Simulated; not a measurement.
# CuCl: stress in a strained cell, part 2 of 2

CuCl is deformed so: equal xx and yy strain of +2 %. What stress and forces result, by LAPW, PAW and all-electron datasets made for the crystal?

DFT PBEsol; a database cell (COD). «Crystal datasets» are all-electron PAW datasets made for this crystal. Earlier steps stand in the parts before.

**5. Datasets made for this crystal**

The input, input.yaml:

```yaml
crystal:
  lattice:
    - [3.9882002964, 0.0, 0.0]
    - [-1.9941001482, 3.4538827721, 0.0]
    - [0.0, 0.0, 6.42]
  atoms:
    - { symbol: Cu, position: [0.3333333333, 0.6666666667, 0.0] }
    - { symbol: Cu, position: [0.6666666667, 0.3333333333, 0.5] }
    - { symbol: Cl, position: [0.3333333333, 0.6666666667, 0.385] }
    - { symbol: Cl, position: [0.6666666667, 0.3333333333, 0.885] }
kpoints:
  mp_grid: { grid: [12, 12, 7] }
scf:
  occupations: { method: fermi_dirac, width: 0.03 }
hamiltonian:
  xc: pbesol
  pseudopotentials: { kind: all_electron, datasets: crystal }
output:
  forces: true
  stress: true
  eigenvalues: true
  efg: { contact_densities: true }
```

Started as:

```
> dft run input.yaml --threads 1 --pin off --max-ram 4096MiB --backend cpu --events-out ev --progress --plain --runs-dir out
```

Standard output:

```text
hamiltonian.pseudopotentials.datasets: crystal makes datasets for this crystal and solves the spheres of its atoms anew in each pass: cutoff 280.0 eV, the density's 1120.0 eV; for an error of 0.50 meV an atom under PBE, 2.0 meV for the cell; an energy difference from a run of another recipe may be off by several times the error for the cell, under r2SCAN by more, where some 0.1 meV an atom stays at smaller errors; Cl in spheres of 1.127 Å, 7 of its electrons in bands; Cu in spheres of 1.286 Å, 11 of its electrons in bands, 8 on its site; only band paths and densities of states list, in semicore columns, the levels of the semicore shells that are solved separately: 3s of Cu, 3p of Cu
Engine: dft
Pseudopotentials: kind: all_electron
Pseudopotential: Cu, paw, valence charge 19, recommended cutoff 280 eV (normal), Koelling and Harmon's equation, gaussian nucleus
Pseudopotential: Cl, paw, valence charge 7, recommended cutoff 280 eV (normal), Koelling and Harmon's equation, gaussian nucleus
Functional definition: PBEsol
  exchange = pbesol_x
  correlation = pbesol_c
Crystal: 4 atoms, lattice volume = 88.434 Å³
Basis set: ecut = 280 eV, 965 PW (Γ), exchange–correlation on 48×48×72 points (8 copies of the dense FFT grid, shifted against one another)
Bands: 22, of which v1, the nominal top of the filled ones, is band 18 counted from 1 (17 counted from 0)
Symmetry: 12 space group operations
Space group: P63mc (ITA 186), of the structure as read, at distance tolerance 4.5e-5 Å
k-points: 76 of 1008 (time reversal used)
Non-local potential: Cu, projectors of the file, l = 0: 1, l = 1: 1, l = 2: 2
Non-local potential: Cl, projectors of the file, l = 0: 1, l = 1: 1, l = 2: 2
PAW form: soft (Blöchl's): semilocal exchange-correlation on the pseudo side does not see the compensation charge
PAW one-centre angular grid: Cu, 590 points (default); XC on its mesh's 1903 points in the sphere
PAW one-centre angular grid: Cl, 110 points (default); XC on its mesh's 1915 points in the sphere
Initial density: superposition of atomic densities (neutral atoms: chi_scale 0, normalization atom)
Initial wavefunctions: pseudopotential atomic-orbital guess
Functional: x = pbesol(κ = 0.804, μ = 0.12345679012345678), c = pbesol(β = 0.046)
iter 1 solved again at ethr=4.60e-3 eV; its pass at ethr=1.00e-1 eV (dr2=1.65e0 eV) is discarded
SCF iter   1: F=—  HF=-115075.903660 eV  |F-HF|=—  |Δ(HF+E_count)|=         —  Δρ=3.58e-2  dr2=1.49e0  ethr=4.60e-3  ⟨swp⟩=3.8  Hψ=8825  notcnv=0
preconditioner: auto → Resta (q_TF=auto, 2.349 Å⁻¹)  ε∞=10.1  [insulator: Δε(μ)=0.076 eV  Ē_g=7.835 eV  σ=0.030 eV  W_gap=0.55  n_scr=22 (ndim 8)  ℏωp=23.7 eV  f_vac=0.050  D(μ)=0.32/eV (n_scr^D=0)  ε∞_Penn≈10.1]
SCF iter   2: F=—  HF=-115075.804354 eV  |F-HF|=—  |Δ(HF+E_count)|=   9.93e-2  Δρ=1.77e-2  dr2=1.91e-1  ethr=4.13e-3  ⟨swp⟩=3.8  Hψ=4473  notcnv=0  defer=1
SCF iter   3: F=—  HF=-115075.620201 eV  |F-HF|=—  |Δ(HF+E_count)|=   1.84e-1  Δρ=1.23e-2  dr2=1.63e-1  ethr=5.31e-4  ⟨swp⟩=4.1  Hψ=4761  notcnv=0  defer=1
SCF iter   4: F=—  HF=-115075.587983 eV  |F-HF|=—  |Δ(HF+E_count)|=   3.22e-2  Δρ=4.02e-3  dr2=1.65e-2  ethr=4.53e-4  ⟨swp⟩=3.0  Hψ=4128  notcnv=0  defer=2
SCF iter   5: F=—  HF=-115075.592746 eV  |F-HF|=—  |Δ(HF+E_count)|=   4.76e-3  Δρ=1.85e-3  dr2=2.67e-3  ethr=4.58e-5  ⟨swp⟩=3.4  Hψ=4266  notcnv=0  defer=9
SCF iter   6: F=—  HF=-115075.593257 eV  |F-HF|=—  |Δ(HF+E_count)|=   5.11e-4  Δρ=1.03e-3  dr2=1.04e-3  ethr=7.43e-6  ⟨swp⟩=2.0  Hψ=3615  notcnv=0  defer=1
iter 7 solved again at ethr=1.08e-7 eV; its pass at ethr=2.90e-6 eV (dr2=3.87e-5 eV) is discarded
SCF iter   7: F=—  HF=-115075.593455 eV  |F-HF|=—  |Δ(HF+E_count)|=   1.99e-4  Δρ=1.87e-4  dr2=3.93e-5  ethr=1.08e-7  ⟨swp⟩=2.6  Hψ=7043  notcnv=0
SCF iter   8: F=—  HF=-115075.593514 eV  |F-HF|=—  |Δ(HF+E_count)|=   5.89e-5  Δρ=1.39e-4  dr2=1.58e-5  ethr=1.08e-7  ⟨swp⟩=3.0  Hψ=3280  notcnv=0
SCF iter   9: F=—  HF=-115075.593537 eV  |F-HF|=—  |Δ(HF+E_count)|=   2.25e-5  Δρ=1.81e-5  dr2=3.86e-7  ethr=4.38e-8  ⟨swp⟩=3.0  Hψ=3736  notcnv=0
SCF iter  10: F=—  HF=-115075.593538 eV  |F-HF|=—  |Δ(HF+E_count)|=   7.76e-7  Δρ=1.44e-5  dr2=2.05e-7  ethr=1.07e-9  ⟨swp⟩=4.0  Hψ=4793  notcnv=0
SCF iter  11: F=-115075.593538 eV  HF=-115075.593538 eV  |F-HF|=3.59e-9  |Δ(HF+E_count)|=   1.94e-8  Δρ=2.67e-6  dr2=9.70e-9  ethr=5.68e-10  ⟨swp⟩=3.0  Hψ=3929  notcnv=0
SCF 1 converged in 11 iterations: F = -115075.593537 eV  dr2 = 9.70e-9
  Residual-converged pass: ⟨swp⟩=4.0  Hψ=4768  notcnv=0  max |occ|·‖R‖ = 6.2e-6 eV (tolerance 6.7e-6 eV)  dr2=9.19e-9  dr2_onsite=7.34e-9  max |Δocc| = 4.7e-10
SCF converged after 11 iterations
Free energy (F): -115075.593537 eV
Harris-Foulkes:  -115075.593537 eV  (|F-HF|=3.59e-9)
Internal energy: -115075.593517 eV  (E = F + TS)
E sigma→0 (E₀):  -115075.593527 eV
Entropy (-TS):   -0.000021 eV (-0.005 meV/atom)
Past the cutoff: the bands carry plane waves up to 1.75 times it, of which those up to 1.5 times it add -0.000257 eV an atom, each by itself; the spheres take 0.000283 eV an atom off the energy for waves past 1.75 times it
By the cutoff:   a pressure is off by up to 0.007 GPa (1.2 times the spheres' own share and the shells' term, over an atom's volume, and 0.004 GPa: a bound that held against runs at twice the plane waves)
Past the cutoffs: a stress includes 0.0019 GPa for waves and charges beyond them, in addition to the slope of what the spheres take
In the spheres:  the bands' charges fall short by 2.3e-7 e at most (sound up to 1e-3), those of shells solved beside the bands by 4.0e-8 e (sound up to 5e-4)
Fermi energy:    6.346827 eV
--- Per-component energies (eV) ---
  The terms above E_closure are by the made datasets' own strengths, without shells solved beside the bands.
--- Forces (eV/Å), atoms counted from 1 ---
  atom   1  Cu     0.00000000     0.00000000     0.01438507
  atom   2  Cu     0.00000000    -0.00000000     0.01438507
  atom   3  Cl    -0.00000000     0.00000000    -0.01437879
  atom   4  Cl     0.00000000     0.00000000    -0.01437879
  max |Σ_I F_I| component: 1.26e-5 eV/Å
--- Stress (GPa, compression-positive) ---
       -7.216069       0.000000       0.000000
       -0.000000      -7.216069      -0.000000
        0.000000      -0.000000      -6.447768
  P = ⅓ Tr σ = -6.9600 GPa (-69.600 kbar)
  It holds what live shells' own plane waves past their cutoff add
--- PAW observables at the nuclei: V_zz in 10²¹ V/m², potentials from the cell's mean, atoms counted from 1 ---
  atom   1  Cu V_zz =    +0.467841   η = 0.0000   by run symmetry: allowed
            electrostatic potential = -3751.187670 V   contact ρ = 147296.940811 e/Å³
  atom   2  Cu V_zz =    +0.467841   η = 0.0000   by run symmetry: allowed
            electrostatic potential = -3751.187670 V   contact ρ = 147296.940811 e/Å³
  atom   3  Cl V_zz =    -1.097839   η = 0.0000   by run symmetry: allowed
            electrostatic potential = -1771.757134 V   contact ρ = 24042.743271 e/Å³
  atom   4  Cl V_zz =    -1.097839   η = 0.0000   by run symmetry: allowed
            electrostatic potential = -1771.757134 V   contact ρ = 24042.743271 e/Å³
--- Band table (eV; the first three rows and the last of 76) ---
  k-point 0: bands = ["-10.2995", "-9.9456", "0.2054", "1.5752", "1.5752", "1.6451", "1.6451", "1.8237", "4.8707", "4.8707", "5.0434", "5.0434", "5.0946", "5.7661", "5.7661", "5.9919", "6.1695", "6.1695", "6.4543", "8.5004"]
  k-point 1: bands = ["-10.2829", "-9.9641", "0.2663", "1.5781", "1.5781", "1.6410", "1.6410", "1.7100", "4.8817", "4.8817", "5.0383", "5.0383", "5.1364", "5.7828", "5.7828", "5.8760", "6.1471", "6.1471", "6.7161", "8.4906"]
  k-point 2: bands = ["-10.2359", "-10.0154", "0.4434", "1.4221", "1.5864", "1.5864", "1.6299", "1.6299", "4.9115", "4.9115", "5.0213", "5.0213", "5.2494", "5.7180", "5.8319", "5.8319", "6.0855", "6.0855", "7.2356", "8.4281"]
  k-point 75: bands = ["-9.8732", "-9.8732", "0.3697", "0.3697", "0.9598", "1.0570", "1.7566", "1.7566", "4.7958", "4.8277", "5.0217", "5.0217", "5.1956", "5.2139", "5.2139", "5.2257", "5.5055", "5.5055", "10.2562", "10.2562"]
```

Wall time 67 s (1 thread of Arm Neoverse V1, shared host); peak memory 1 GiB.

This run gives: pressure -6.96 GPa; gap on the k mesh 0.28 eV; largest force 0.014 eV/Å; Vzz Cu1 0.47 (η = 0.00), Cl3 -1.10 (η = 0.00) (10²¹ V/m²).

**6. Side by side**

Stress (GPa, compression positive):

```
          method     xx     yy     zz    yz    xz    xy
            LAPW  -7.21  -7.21  -6.45  0.00  0.00  0.00
             PAW  -7.24  -7.24  -6.47  0.00  0.00  0.00
crystal datasets  -7.22  -7.22  -6.45  0.00  0.00  0.00
```

Forces (eV/Å):

```
atom  LAPW x  LAPW y  LAPW z  PAW x  PAW y   PAW z  crystal datasets x  crystal datasets y  crystal datasets z
 Cu1   0.000   0.000   0.014  0.000  0.000   0.014               0.000               0.000               0.014
 Cu2   0.000   0.000   0.014  0.000  0.000   0.014               0.000               0.000               0.014
 Cl3   0.000   0.000  -0.014  0.000  0.000  -0.014               0.000               0.000              -0.014
 Cl4   0.000   0.000  -0.014  0.000  0.000  -0.014               0.000               0.000              -0.014
```

| method | pressure (GPa) | gap on the k mesh (eV) | largest force (eV/Å) | Vzz Cu1 (10²¹ V/m²) | Vzz Cl3 (10²¹ V/m²) | SCF cycles, by the record's count |
| --- | --- | --- | --- | --- | --- | --- |
| LAPW | -6.96 | 0.28 | 0.014 | – | – | 10 |
| PAW | -6.98 | 0.28 | 0.014 | 0.49 | -1.11 | 8 |
| crystal datasets | -6.96 | 0.28 | 0.014 | 0.47 | -1.10 | 11 |

**7. What came out**

The summary covers parts 1 to 2.

| quantity | value |
| --- | --- |
| pressure | LAPW -6.96, PAW -6.98, crystal datasets -6.96 GPa |
| largest shear or deviatoric stress (LAPW) | 0.51 GPa |

**Reading.** The largest part of the stress beyond the pressure is 0.51 GPa in size, in the zz component; the atoms are carried along and not relaxed. No run of the undeformed cell stands beside it, so pressure and stress hold what the given cell had before the change, as far as its symmetry allows. PAW: stress within 0.03 GPa of LAPW. Crystal datasets: stress within 0.01 GPa of LAPW.
